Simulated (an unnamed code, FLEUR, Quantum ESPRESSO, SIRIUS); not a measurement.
PBEsol bulk modulus of 8 crystals in 4 set-ups

The same calculation (PBEsol, Γ-centred k mesh with a spacing near 0.25 Å⁻¹, Fermi-Dirac smearing of 0.05 eV, no spin-orbit coupling) was run on each cell with:

- A: FLEUR, all-electron
- B: SIRIUS, all-electron FP-LAPW
- C: Quantum ESPRESSO, GBRV 1.5 PBEsol, cutoffs 612 to 762 eV
- D: unnamed-code LAPW, all-electron LAPW, scalar-relativistic

Moduli come from Birch-Murnaghan fits over scaled cells with fixed shape and fractions, which off cubic symmetry can lie above the relaxed values. Not every cell is the stable form of its formula. Spin polarisation and spin-orbit coupling are off unless named. Started with parallel moments: TiNi, Co.

```csv
crystal,A (GPa),B (GPa),C (GPa),D (GPa)
"ZnS (P6_3mc, 4 atoms)",78.27,79.22,?,78.24
"TiSi2 (Immm, 3 atoms)",149.19,149.15,149.30,149.15
"CdS (P6_3mc, 4 atoms)",61.16,61.15,61.01,61.17
"TiNi (P4/mmm, 2 atoms)",173.53,173.37,?,173.35
TiAu (Pm-3m),159.10,161.31,159.64,159.45
"MoTe2 (P6_3/mmc, 6 atoms)",104.78,104.65,105.49,104.61
"Co (P6_3/mmc, 4 atoms)",231.87,233.09,?,230.79
"TaAs (I4_1md, 4 atoms)",191.36,191.88,193.11,191.37
```

Problem. Estimate what C gave in the places left open.

Solution. In the rows shown C lies +0.09 % from the mean of the all-electron results in the median. The runs gave ZnS 78.13 GPa (-0.57 %); TiNi 173.05 GPa (-0.21 %); Co 238.50 GPa (+2.84 %). The figures use the values as printed, and the reference carries errors of its own.

The unnamed code was a development build. The version of Quantum ESPRESSO was 7.5.
